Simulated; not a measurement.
Convergence of CaIn with the occupation rule

The calculation used DFT PBE, scalar-relativistic, plane waves, PAW.

```yaml
crystal:
  lattice:
    - [3.84337, 0.00000, 0.00000]
    - [0.00000, 3.84337, 0.00000]
    - [0.00000, 0.00000, 3.84337]
  atoms:
    - { symbol: Ca, position: [0.00000, 0.00000, 0.00000] }
    - { symbol: In, position: [0.50000, 0.50000, 0.50000] }
```

| Property | Result |
| --- | --- |
| plane-wave cutoff | 420 eV |
| Γ-centred k-mesh | 12×12×12 |
| spin treatment | unpolarised |

The atoms stay fixed while the occupation rule is varied. ΔE is the energy extrapolated to zero smearing, less that of the reference run (12×12×12 Γ-centred mesh, Gaussian smearing 0.1 eV). The cell isn't necessarily relaxed at this level. Pressure is positive in compression.

```tsv
rule, width (eV)	ΔE (meV/atom)	ΔF, free energy (meV/atom)	P (GPa)
Gaussian 0.1	0.00	0.00	0.53
Gaussian 0.02	0.68	1.92	0.52
Gaussian 0.05	0.43	1.28	0.53
Fermi–Dirac 0.05	-0.09	-0.85	0.54
Fermi–Dirac 0.1	-0.35	-7.08	0.59
Fermi–Dirac 0.3	3.81	-74.3	0.98
Fermi–Dirac 0.5	19.7	-225	1.75
Methfessel–Paxton 0.1	0.21	1.48	0.53
cold 0.01	0.76	2.17	0.51
cold 0.1	-0.04	1.08	0.52
cold 0.2	-0.39	0.80	0.54
cold 0.3	-0.74	0.26	0.57
tetrahedron	-1.33	0.10	0.53
```

6 further runs of this set didn't finish or converge.

Cost: 13 timed runs behind this (PBE single point; inputs of 2 atoms) took 2.1 to 3.4 s of wall time each (median 2.5 s), on 2 threads (processor not recorded). The program was a development build.
